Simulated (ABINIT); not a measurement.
# CaZn2Sb2 (P-3m1) in ABINIT: settings compared

One crystal, CaZn2Sb2, is run at these levels: PBEsol, LDA; tasks: positron lifetime.

Program: ABINIT 10.8.3 (patched build). These are calculated values, not measurements. Logs are shortened: lines on timing, memory, paths and dates and some standing lists are left out, and cuts for length are marked. The log counts tension as positive stress, the text compression.

**1. The structure**

It takes space group P-3m1 (No. 164, trigonal). The conventional cell has a = 4.441 Å, b = 4.441 Å, c = 7.464 Å, α = 90.00°, β = 90.00°, γ = 120.00°. Sb (site symmetry 3m) is surrounded by 4 Zn at 2.70 to 2.79 Å. Zn (site symmetry 3m) is surrounded by 4 Sb at 2.70 to 2.79 Å. Around Ca (site symmetry -3m) lie 6 Sb at 3.20 Å.

**2. Positron lifetime, PBEsol**

Input file run.abi:

```
# Datasets
ndtset 2

# Pseudopotentials
pp_dirpath "./"
pseudos "Sb.GGA_PBE-JTH.xml, Zn.GGA_PBE-JTH.xml, Ca.GGA_PBE-JTH.xml"

# Structure
acell 8.3922737195 8.3922737195 14.1049157942
rprim
     1.0000000000     0.0000000000     0.0000000000
    -0.5000000000     0.8660254038     0.0000000000
     0.0000000000     0.0000000000     1.0000000000
ntypat 3
znucl 51 30 20
natom 5
typat 1 1 2 2 3
xred
            2/3            1/3   0.7429000000
            1/3            2/3   0.2571000000
            2/3            1/3   0.3693000000
            1/3            2/3   0.6307000000
            0.0            0.0            0.0

# Plane-wave basis
ecut 435.382180 eV
pawecutdg 32.0

# Exchange and correlation
ixc -116133

# SCF cycle
nstep 80

# Output
iomode 3
prteig 0
prtebands 0
prtwf 0

# Dataset 1: electrons
kptopt1 1
ngkpt1 5 5 3
nshiftk1 1
shiftk1 0.0 0.0 0.0
nband1 39
occopt1 3
tsmear1 0.2 eV
tolvrs1 1.0e-10
prtden1 1

# Dataset 2: positron in the electrons' density
positron2 1
ixcpositron2 31
getden2 1
kptopt2 0
nkpt2 1
kpt2 0.0 0.0 0.0
nband2 1
occopt2 2
occ2 1.0
posocc2 1.0
toldfe2 1.0e-7
nline2 10
nnsclo2 2
optforces2 0
optstress2 0
prtden2 0
```

Potentials or basis: JTH PAW PBE v2.0.

Command:

```
abinit run.abi > log 2>&1
```

run.abo:

```text
.Version 10.8.3 of ABINIT
 DATASET    1 : space group P-3 m 1 (#164); Bravais hP (primitive hexag.)
================================================================================
 Values of the parameters that define the memory need for DATASET  1.
     intxc =       0    ionmov =       0      iscf =      17    lmnmax =      18
     lnmax =       6     mgfft =      54  mpssoang =       3    mqgrid =    3592
     natom =       5  nloc_mem =       2    nspden =       1   nspinor =       1
    nsppol =       1      nsym =      12    n1xccc =       1    ntypat =       3
    occopt =       3   xclevel =       2
       mpw =        2651          nfft =       55296          nkpt =          12
 PAW method is used; the additional fine FFT grid is defined by:
   mgfftf=        72    nfftf =    145800
================================================================================
================================================================================

 DATASET    2 : space group P-3 m 1 (#164); Bravais hP (primitive hexag.)
================================================================================
 Values of the parameters that define the memory need for DATASET  2.
     intxc =       0    ionmov =       0      iscf =      17    lmnmax =      18
     lnmax =       6     mgfft =      54  mpssoang =       3    mqgrid =    3592
     natom =       5  nloc_mem =       2    nspden =       1   nspinor =       1
    nsppol =       1      nsym =      12    n1xccc =       1    ntypat =       3
    occopt =       2   xclevel =       2
       mpw =        1318          nfft =       55296          nkpt =           1
 PAW method is used; the additional fine FFT grid is defined by:
   mgfftf=        72    nfftf =    145800
================================================================================
================================================================================

--------------------------------------------------------------------------------
------------- Echo of variables that govern the present computation ------------
--------------------------------------------------------------------------------
 -outvars: echo values of preprocessed input variables --------
            acell      8.3922737195E+00  8.3922737195E+00  1.4104915794E+01 Bohr
              amu      1.21753000E+02  6.53900000E+01  4.00780000E+01
             ecut      1.60000000E+01 Hartree
           getden1          0
           getden2          1
              ixc     -116133
      ixcpositron1          1
      ixcpositron2         31
           jdtset        1    2
           kptopt1          1
           kptopt2          0
         kptrlatt        5    0    0      0    5    0      0    0    3
          kptrlen1     4.19613686E+01
          kptrlen2     3.00000000E+01
            natom           5
            nband1         39
            nband2          1
           ndtset           2
            ngfft          32      32      54
          ngfftdg          45      45      72
             nkpt1         12
             nkpt2          1
            nline1          4
            nline2         10
           nnsclo1          0
           nnsclo2          2
            nstep          80
             nsym          12
           ntypat           3
           occopt1          3
           occopt2          2
        optforces1          2
        optforces2          0
        optstress1          1
        optstress2          0
        pawecutdg      3.20000000E+01 Hartree
         positron1          0
         positron2          1
           prtden1          1
           prtden2          0
        prtebands           0
           prteig           0
            prtwf           0
            rprim      1.0000000000E+00  0.0000000000E+00  0.0000000000E+00
                      -5.0000000000E-01  8.6602540380E-01  0.0000000000E+00
                       0.0000000000E+00  0.0000000000E+00  1.0000000000E+00
           shiftk1     0.00000000E+00  0.00000000E+00  0.00000000E+00
           shiftk2     5.00000000E-01  5.00000000E-01  5.00000000E-01
          spgroup         164
           toldfe1     0.00000000E+00 Hartree
           toldfe2     1.00000000E-07 Hartree
           tolvrs1     1.00000000E-10
           tolvrs2     0.00000000E+00
           tsmear1     7.34986444E-03 Hartree
           tsmear2     1.00000000E-02 Hartree
            typat      1  1  2  2  3
           useylm           1
           xangst      2.2204999985E+00  1.2820062719E+00  5.5450055962E+00
                       8.6016051868E-17  2.5640125438E+00  1.9189943987E+00
                       2.2204999985E+00  1.2820062719E+00  2.7564551981E+00
                       8.6016051868E-17  2.5640125438E+00  4.7075447968E+00
[... 358 lines left out ...]
- [  0.0000E+00,   0.0000E+00,   0.0000E+00, Ca]
cartesian_forces: null
force_length_stats: {min: null, max: null, mean: null, }
...

 Integrated electronic density in atomic spheres:
 ------------------------------------------------
 Atom  Sphere_radius  Integrated_density
    1        2.40089          0.01504719
    2        2.40089          0.01504719
    3        2.30770          0.01746953
    4        2.30770          0.01746953
    5        1.91415          0.00602867

--------------------------------------------------------------------------------
 Results for electron-positron annihilation:

 # Zero-positron density limit of Arponen and Pajanne fitted by Sterne & Kaiser
   + GGA corrections
   Ref.: P.A. Sterne and J.H. Kaiser, Phys. Rev. B 43, 13892 (1991)
         B. Barbiellini, M.J. Puska, T. Torsti and R.M. Nieminen, Phys. Rev. B 51, 7341 (1995)
 # Enhancement factor of Sterne & Kaiser
   Ref.: P.A. Sterne and J.H. Kaiser, Phys. Rev. B 43, 13892 (1991)

 Positron lifetime                         (ps)   =  2.47001166E+02
 Positron lifetime with IPM for core elec. (ps)   =  2.48324227E+02
 Annihilation rate                         (ns-1) =  4.04856389E+00
 Annihilation rate with IPM for core elec. (ns-1) =  4.02699331E+00

 Annihilation rate core/valence decomposition:
   Core    contribution to ann.rate          (ns-1) =  1.47090623E-01
   Valence contribution to ann.rate          (ns-1) =  3.90147327E+00
   Core    contribution to ann.rate with IPM (ns-1) =  1.19523656E-01
   Valence contribution to ann.rate with IPM (ns-1) =  3.90746966E+00

 Annihilation rate PAW decomposition:
   Plane-wave contribution to ann.rate          (ns-1) =  3.88031363E+00
   Plane-wave valence contribution to ann.rate  (ns-1) =  3.86171254E+00
   On-site core contribution to ann.rate        (ns-1) =  1.28489530E-01
   On-site valence contribution to ann.rate     (ns-1) =  3.97607315E-02
   Plane-wave contribution to ann.rate with IPM (ns-1) =  3.87200001E+00
   Plane-wave core contrb. to ann.rate with IPM (ns-1) =  6.56006806E-03

      (*) IPM=Independent particle Model

================================================================================

 ----iterations are completed or convergence reached----

 Mean square residual over all n,k,spin=   40.975E-09; max=  40.975E-09
 reduced coordinates (array xred) for    5 atoms
       0.666666666667      0.333333333333      0.742900000000
       0.333333333333      0.666666666667      0.257100000000
       0.666666666667      0.333333333333      0.369300000000
       0.333333333333      0.666666666667      0.630700000000
       0.000000000000      0.000000000000      0.000000000000
 rms dE/dt=  0.0000E+00; max dE/dt=  0.0000E+00; dE/dt below (all hartree)
    1       0.000000000000      0.000000000000      0.000000000000
    2       0.000000000000      0.000000000000      0.000000000000
    3       0.000000000000      0.000000000000      0.000000000000
    4       0.000000000000      0.000000000000      0.000000000000
    5       0.000000000000      0.000000000000      0.000000000000

 cartesian coordinates (angstrom) at end:
    1      2.22049999850337     1.28200627189452     5.54500559623555
    2      0.00000000000000     2.56401254378904     1.91899439869721
    3      2.22049999850337     1.28200627189452     2.75645519812867
    4      0.00000000000000     2.56401254378904     4.70754479680410
    5      0.00000000000000     0.00000000000000     0.00000000000000
 length scales=  8.392273719500  8.392273719500 14.104915794200 bohr
              =  4.440999997007  4.440999997007  7.463999994933 angstroms
 Fermi (or HOMO) energy (hartree) =  -0.44308   Average Vxc (hartree)=  -0.29069
 Eigenvalues (hartree) for nkpt=   1  k points:
 kpt#   1, nband=  1, wtk=  1.00000, kpt=  0.0000  0.0000  0.0000 (reduced coord)
  -0.44308

--- !EnergyTerms
iteration_state     : {dtset: 2, }
comment             : Components of total free energy in Hartree
kinetic             :  8.75426408423872E-02
local_psp           : -1.04756422787093E+00
PAW spherical_terms :  1.67134066345854E-02
positronic          : -9.43308180393972E-01
electronic          : -3.30895432036471E+02
electron_positron_interaction:  5.00180178498129E-01
total_energy        : -3.31338560038367E+02
total_energy_eV     : -9.01618153539118E+03
...

--- !EnergyTermsDC
iteration_state     : {dtset: 2, }
comment             : '"Double-counting" decomposition of free energy'
band_energy         : -4.43084828554522E-01
PAW spherical_terms :  0.00000000000000E+00
electron_positron_dc: -5.00178073272966E-01
positronic          : -9.43262901827512E-01
electronic          : -3.30895432036471E+02
electron_positron_interaction:  5.00180178498129E-01
total_energy_dc     : -3.31338514759801E+02
total_energy_dc_eV  : -9.01618030329862E+03
...

== END DATASET(S) ==============================================================
================================================================================

 -outvars: echo values of variables after computation  --------
            acell      8.3922737195E+00  8.3922737195E+00  1.4104915794E+01 Bohr
           etotal1    -3.3089543204E+02
           etotal2    -3.3133851476E+02
            fcart1    -2.5667849388E-28 -2.9638679506E-28 -2.2005178571E-03
                       2.5667849388E-28  2.9638679506E-28  2.2005178571E-03
                      -0.0000000000E+00 -5.9277359013E-28  1.1074380111E-04
                      -0.0000000000E+00  5.9277359013E-28 -1.1074380111E-04
                      -0.0000000000E+00 -0.0000000000E+00 -0.0000000000E+00
            fcart2     9.9999999999E+99  9.9999999999E+99  9.9999999999E+99
                       9.9999999999E+99  9.9999999999E+99  9.9999999999E+99
                       9.9999999999E+99  9.9999999999E+99  9.9999999999E+99
                       9.9999999999E+99  9.9999999999E+99  9.9999999999E+99
                       9.9999999999E+99  9.9999999999E+99  9.9999999999E+99
            rprim      1.0000000000E+00  0.0000000000E+00  0.0000000000E+00
                      -5.0000000000E-01  8.6602540380E-01  0.0000000000E+00
                       0.0000000000E+00  0.0000000000E+00  1.0000000000E+00
           strten1     4.7930211622E-05  4.7930211360E-05  8.7795738510E-05
                       0.0000000000E+00  0.0000000000E+00  0.0000000000E+00
           strten2     9.9999999999E+99  9.9999999999E+99  9.9999999999E+99
                       9.9999999999E+99  9.9999999999E+99  9.9999999999E+99
           xangst      2.2204999985E+00  1.2820062719E+00  5.5450055962E+00
                       8.6016051868E-17  2.5640125438E+00  1.9189943987E+00
                       2.2204999985E+00  1.2820062719E+00  2.7564551981E+00
                       8.6016051868E-17  2.5640125438E+00  4.7075447968E+00
                       0.0000000000E+00  0.0000000000E+00  0.0000000000E+00
             xred      6.6666666667E-01  3.3333333333E-01  7.4290000000E-01
                       3.3333333333E-01  6.6666666667E-01  2.5710000000E-01
                       6.6666666667E-01  3.3333333333E-01  3.6930000000E-01
                       3.3333333333E-01  6.6666666667E-01  6.3070000000E-01
                       0.0000000000E+00  0.0000000000E+00  0.0000000000E+00
 Calculation completed.
```

Run time: 83 s. Hardware: 1 thread of Arm Neoverse V1, shared host; peak memory 0.14 GiB.

Results:

```yaml
Free_energy: -9004.1234 eV
Largest_force: 0.113 eV/Å
Band_gap_on_the_k_mesh: none (metal or under the smearing width)
Positron_lifetime_core_in_the_independent-particle_model: 248 ps
Positron_lifetime: 247 ps
```

Forces on the atoms (eV/Å):
```
Sb   0.000  0.000 -0.113
Sb   0.000  0.000  0.113
Zn   0.000  0.000  0.006
Zn   0.000  0.000 -0.006
Ca   0.000  0.000  0.000
```

Caveat: the PAW basis is incomplete for the positron; the PAW data sets were made with another functional, which shifts forces and pressure a little.

(Continued in part 2 of 2.)
